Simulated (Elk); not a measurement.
A run of Elk 11.2.3 (patched build):

The input elk.in:

```
tasks
  0

xctype
  22

rgkmax
  10.0

gmaxvr
  20.0

lmaxapw
  10

lmaxo
  10

nrmtscf
  1.5

nxlo
  2

lorbcnd
  .true.

nempty
  8

epspot
  1e-06

epsengy
  1e-05

maxscl
  120

stype
  3

swidth
  0.001837466

tforce
  .true.

sppath
  './'

avec
  -3.54877338122 3.58745229554 3.60984555011
  3.58030913079 -3.53342313591 3.58735214005
  3.56667853625 3.55132829094 -3.55581639048

atoms
  1
  'Sn.in'
  1
  0.0096000000 0.0063090000 -0.0032590000   0.000 0.000 0.000

ngridk
  10 10 10
```

The input Sn.in:

```
 'Sn'                                       : spsymb
 'tin'                                      : spname
  -50.0000                                  : spzn
   216395.0922                              : spmass
  0.282843E-06    2.6000    49.2770    600    : rminsp, rmt, rmaxsp, nrmt
  17                                        : nstsp
   1   0   1   2.00000  T                   : nsp, lsp, ksp, occsp, spcore
   2   0   1   2.00000  T
   2   1   1   2.00000  T
   2   1   2   4.00000  T
   3   0   1   2.00000  T
   3   1   1   2.00000  T
   3   1   2   4.00000  T
   3   2   2   4.00000  T
   3   2   3   6.00000  T
   4   0   1   2.00000  T
   4   1   1   2.00000  F
   4   1   2   4.00000  F
   4   2   2   4.00000  F
   4   2   3   6.00000  F
   5   0   1   2.00000  F
   5   1   1   1.00000  F
   5   1   2   1.00000  F
   1                                        : apword
    0.1500   0  F                           : apwe0, apwdm, apwve
   0                                        : nlx
   5                                        : nlorb
   0   2                                    : lorbl, lorbord
    0.1500   0  F                           : lorbe0, lorbdm, lorbve
    0.1500   1  F
   1   2                                    : lorbl, lorbord
    0.1500   0  F                           : lorbe0, lorbdm, lorbve
    0.1500   1  F
   2   2                                    : lorbl, lorbord
    0.1500   0  F                           : lorbe0, lorbdm, lorbve
    0.1500   1  F
   1   2                                    : lorbl, lorbord
    0.1500   0  F                           : lorbe0, lorbdm, lorbve
   -3.1993   0  T
   2   2                                    : lorbl, lorbord
    0.1500   0  F                           : lorbe0, lorbdm, lorbve
   -0.9327   0  T
```

Potentials or basis: APW+lo converged.

The run is started by

```console
$ OMP_NUM_THREADS=2 elk
```

Hardware: 2 threads of Arm Neoverse V2, with other jobs on the host.

Task: How long does it take, and how much memory?

Result: Run time: 2.8 min on 2 threads of Arm Neoverse V2 (shared host), peak memory 0.19 GiB. Counts: scf iterations 16, k points 504, basis 331.
